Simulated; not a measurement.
# K2PtC2: clamped-ion strain scan

The calculation used DFT LDA, scalar-relativistic, plane waves, PAW. Cutoff 420 eV, Γ-centred 6×6×6 k-points, Gaussian smearing of 0.05 eV. Spin–orbit coupling is left out, which matters for the heavy elements here. No spin polarisation. Energies are free energies at this smearing, counted from the undisturbed cell; pressure is positive in compression.

Zero of the scan (as given, not relaxed at this level; it stands at -2.4 GPa, and it needn't be the usual structure):

```yaml
crystal:
  lattice:
    - [5.13834, 0.00000, 0.00000]
    - [-2.56917, 4.44993, 0.00000]
    - [0.00000, 0.00000, 5.19454]
  atoms:
    - { symbol: K, position: [0.33333, 0.66667, 0.77824] }
    - { symbol: K, position: [0.66667, 0.33333, 0.22176] }
    - { symbol: Pt, position: [0.00000, 0.00000, 0.50000] }
    - { symbol: C, position: [0.00000, 0.00000, 0.87789] }
    - { symbol: C, position: [0.00000, 0.00000, 0.12211] }
```

The cell is strained by ε times the Voigt pattern (0, 0, 1, 0, 0, 0) (xx, yy, zz, yz, xz, xy; engineering shear) with fractional coordinates fixed.

| ε | ΔE (meV/atom) | stress summed along the pattern (GPa, tension positive) | gap on the mesh (eV) |
| --- | --- | --- | --- |
| -0.0200 | 4.0 | -6.06 | 0.76 |
| -0.0150 | 0.4 | -3.62 | 0.79 |
| -0.0100 | -1.4 | -1.28 | 0.81 |
| -0.0050 | -1.5 | 0.95 | 0.83 |
| 0.0000 | 0.0 | 3.09 | 0.85 |
| 0.0050 | 3.0 | 5.13 | 0.87 |
| 0.0100 | 7.6 | 7.07 | 0.89 |
| 0.0150 | 13.5 | 8.93 | 0.91 |
| 0.0175 | 17.0 | 9.83 | 0.92 |
| 0.0200 | 20.8 | 10.70 | 0.93 |

Time and hardware: 10 of the runs behind this (LDA single point; inputs of 5 atoms) needed 4.7 to 5.3 s of wall time each (median 4.8 s), on one thread (processor not recorded). The program was a development build.
